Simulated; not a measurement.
Computed with DFT PBE, scalar-relativistic, plane waves, PAW, and for the lanthanide a 4f-in-core norm-conserving potential. Settings: cutoff 660 eV, Γ-centred meshes spaced at most about 0.3 Å⁻¹ (2π included), Gaussian smearing. No spin polarisation.

Each guess is relaxed in cell and atoms at zero pressure, on a coarse mesh first where it starts far from rest and then on a converged one. The steps can't lower the symmetry of the start, but it can rise. Energies are static (0 K, no zero-point motion).

This guess for PrBr3 isn't its lowest structure:

```xyz
4
Lattice="5.0414 0.0000 0.0000 0.0000 5.0414 0.0000 0.0000 0.0000 5.0414" Properties=species:S:1:pos:R:3 pbc="T T T"
Pr    0.0000    0.0000    0.0000
Br    0.0000    2.5207    2.5207
Br    2.5207    2.5207    0.0000
Br    2.5207    0.0000    2.5207
```

Question: What does it relax into?

Answer: Pm-3m at 32.0 Å³/atom → Pm-3m at 27.4 Å³/atom. Conventional cell: a = 4.785 Å. Pr has 12 Br at 3.38 Å; Br is surrounded by 4 Pr at 3.38 Å and 8 Br at 3.38 Å.

Space group Pm-3m (No. 221). a = 4.785 Å, b = 4.785 Å, c = 4.785 Å, α = 90.00°, β = 90.00°, γ = 90.00°
```
atom  site  symmetry       x       y       z
  Pr    1a      m-3m  0.0000  0.0000  0.0000
  Br    3c    4/mm.m  0.0000  0.5000  0.5000
```

Question: How far does this end lie above the lowest form of PrBr3 relaxed in the same way, and what is that form?

Answer: It lies 0.62 eV/atom above the lowest of the 9 forms computed, a structure that the Crystallography Open Database (COD) lists. Space group P6_3/m (No. 176), hexagonal, a = 8.124 Å, c = 4.424 Å. Around Pr lie 9 Br at 3.07–3.22 Å; Br is surrounded by 3 Pr at 3.07–3.22 Å and 8 Br at 3.57–3.70 Å. That form has 31.6 Å³/atom and a gap of 3.40 eV on its mesh; the guess's end has 0.42 eV. Counting Br atoms around Pr (those within 1.25 times the shortest such distance or 1.15 times the sum of covalent radii, 1.27 where that leaves under three), the guess's end has Pr 12 and the lowest form has Pr 9.

Kohn–Sham gaps at this level usually fall short of measured ones. Some structure types and database cells were kept out of the candidates from the start, so a known form may be missing.

The lanthanide is trivalent by construction, without f bands, f moments or other valences.
